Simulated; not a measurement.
Level of theory: DFT PBE, scalar-relativistic, plane waves, PAW. All cells share a 420 eV cutoff and Γ-centred k meshes spaced at most about 0.3 Å⁻¹ (2π included). No spin polarisation.

These are static total energies at zero pressure.

Question: Order these relaxed structures of KF by energy, lowest first, with the energy over the lowest of them.
1.

```cif
data_structure
_symmetry_space_group_name_H-M 'F-43m'
_symmetry_Int_Tables_number 216
_cell_length_a 5.9527
_cell_length_b 5.9527
_cell_length_c 5.9527
_cell_angle_alpha 90.000
_cell_angle_beta 90.000
_cell_angle_gamma 90.000
_cell_volume 210.93
loop_
_atom_site_label
_atom_site_type_symbol
_atom_site_symmetry_multiplicity
_atom_site_Wyckoff_symbol
_atom_site_fract_x
_atom_site_fract_y
_atom_site_fract_z
_atom_site_occupancy
K1 K 4 c 0.25000 0.25000 0.25000 1
F1 F 4 b 0.50000 0.00000 0.00000 1
```

2.

```cif
data_structure
_symmetry_space_group_name_H-M 'Fm-3m'
_symmetry_Int_Tables_number 225
_cell_length_a 5.4187
_cell_length_b 5.4187
_cell_length_c 5.4187
_cell_angle_alpha 90.000
_cell_angle_beta 90.000
_cell_angle_gamma 90.000
_cell_volume 159.11
loop_
_atom_site_label
_atom_site_type_symbol
_atom_site_symmetry_multiplicity
_atom_site_Wyckoff_symbol
_atom_site_fract_x
_atom_site_fract_y
_atom_site_fract_z
_atom_site_occupancy
K1 K 4 a 0.00000 0.00000 0.00000 1
F1 F 4 b 0.50000 0.00000 0.00000 1
```

3.

```cif
data_structure
_symmetry_space_group_name_H-M 'P6_3/mmc'
_symmetry_Int_Tables_number 194
_cell_length_a 3.7828
_cell_length_b 3.7828
_cell_length_c 12.8568
_cell_angle_alpha 90.000
_cell_angle_beta 90.000
_cell_angle_gamma 120.000
_cell_volume 159.33
loop_
_atom_site_label
_atom_site_type_symbol
_atom_site_symmetry_multiplicity
_atom_site_Wyckoff_symbol
_atom_site_fract_x
_atom_site_fract_y
_atom_site_fract_z
_atom_site_occupancy
K1 K 2 c 0.33333 0.66667 0.25000 1
K2 K 2 a 0.00000 0.00000 0.00000 1
F1 F 4 f 0.33333 0.66667 0.62327 1
```

4.

```cif
data_structure
_symmetry_space_group_name_H-M 'Cmcm'
_symmetry_Int_Tables_number 63
_cell_length_a 3.5597
_cell_length_b 11.1029
_cell_length_c 3.9796
_cell_angle_alpha 90.000
_cell_angle_beta 90.000
_cell_angle_gamma 90.000
_cell_volume 157.29
loop_
_atom_site_label
_atom_site_type_symbol
_atom_site_symmetry_multiplicity
_atom_site_Wyckoff_symbol
_atom_site_fract_x
_atom_site_fract_y
_atom_site_fract_z
_atom_site_occupancy
K1 K 4 c 0.50000 0.87179 0.25000 1
F1 F 4 c 0.50000 0.63080 0.25000 1
```

Answer: 2 (0 meV/atom), 3 (18 meV/atom), 4 (69 meV/atom), 1 (85 meV/atom). Forms: cell 2 rock salt type, Fm-3m; cell 3 P6_3/mmc; cell 4 Cmcm; cell 1 zinc blende type, F-43m. Counting F atoms around K (those within 1.25 times the shortest such distance or 1.15 times the sum of covalent radii): cell 2 has K 6; cell 3 has K 6; cell 4 has K 5; cell 1 has K 4. Origin: cell 1, cell 3 and cell 4, invented; cell 2, reached from a cell as deposited in COD, among other starts. Shaken at random and relaxed again, cell 2 came back.

Cells without such a test can be saddle points. Some structure types and database cells were kept out of the candidates from the start, so a known form may be missing.
